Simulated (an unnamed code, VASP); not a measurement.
# Two plane-wave programs on AlGaN2

```
Al Ga N
1.0
     3.16827    0.00000    0.00000
     0.00000    3.16827    0.00000
     0.00000    0.00000    4.46314
Al Ga N
1 1 2
Direct
  0.50000 0.50000 0.50000
  0.00000 0.00000 0.00000
  0.50000 0.00000 0.73827
  0.00000 0.50000 0.26173
```

The cell comes from a database or a generator and needn't be the stable form of this composition.

Alike in both runs: functional PBE; k mesh 8 × 8 × 6; occupations gaussian, width 0.02 eV; no spin polarisation.

The unnamed code relaxed the structure, and its values are those at the end. VASP's run is a single point on that final structure, the one shown.

```csv
,VASP,unnamed code
version,VASP 6.6.1,unnamed code
potentials or method,"VASP PAW PBE potentials, release 64 (Al, Ga_d, N)","scalar-relativistic, plane waves, PAW"
plane-wave cutoff (eV),520,420
valence electrons in the cell,26,26
```

The unnamed code gave:

| Property | Result |
| --- | --- |
| gap on the k mesh at the Fermi level (eV) | 2.65 |
| least direct gap on the mesh (eV) | 2.65 |
| pressure (GPa) | 0.0 |
| rms of the force components (eV/Å) | 0.000 |

**Question.** Estimate VASP's values.

**Answer.** gap on the k mesh at the Fermi level (eV): 2.65; least direct gap on the mesh (eV): 2.65; pressure (GPa): -0.1; rms of the force components (eV/Å): 0.010.

PBE gaps usually lie below the measured ones, often by a third to a half.

Cost of the runs:

|  | unnamed code | VASP |
| --- | --- | --- |
| wall time | 18 s | not given |
| run on | 4 threads | 1 core |
| processor | Arm Neoverse N1 | AMD EPYC 9R45 (Zen 5) |
| launch command | `dft run input.yaml --threads 4 --pin off --max-ram 6144MiB --backend cpu --events-out ev --progress --plain --runs-dir out` | `mpirun -np 1 vasp_std > vasp.out` |

Each time is that of a single run on a host shared with other jobs, which can slow it. The unnamed code's time covers its whole relaxation, of 7 steps. The unnamed code was a development build. These times show the scale of the cost.
